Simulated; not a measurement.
**TiPd: the effect of functional**

Crystal: TiPd.

```
CELL_PARAMETERS angstrom
2.85175 0.00000 0.00000
0.00000 2.85175 0.00000
0.00000 0.00000 3.91664
ATOMIC_POSITIONS crystal
Pd 0.50000 0.50000 0.50000
Ti 0.00000 0.00000 0.00000
```

The cell comes from a database or a generator and needn't be the stable form of this composition.

The cell isn't the ideal one: volume scaled by 1.04.

Alike in all runs:

| Quantity | Value |
| --- | --- |
| Program | unnamed code |
| Task | single point |
| Potentials or basis | all-electron LAPW, scalar-relativistic |
| Cutoff | 246 eV (chosen from the basis error) |
| Basis error allowed | 0.001 eV/atom |
| k mesh | 9 × 9 × 7 |
| Occupations | fermi-dirac, width 0.05 eV |
| Spin | no spin polarisation |

```csv
functional,pressure (GPa)
LDA,?
PBEsol,-9.6
r2SCAN,-6.3
```

Problem. What does the run with functional LDA give?

Solution. Pressure -14.4 GPa.

Runs at the PBE level aren't shown here.

Wall times with 2 atoms in the input: PBEsol single point, 23 s; LDA single point, 24 s; r2SCAN single point, 26 s. They ran on one thread of Intel Xeon at 2.7 GHz. This isn't a like-for-like benchmark. The hosts were shared, so the times are rough. The program was a development build.
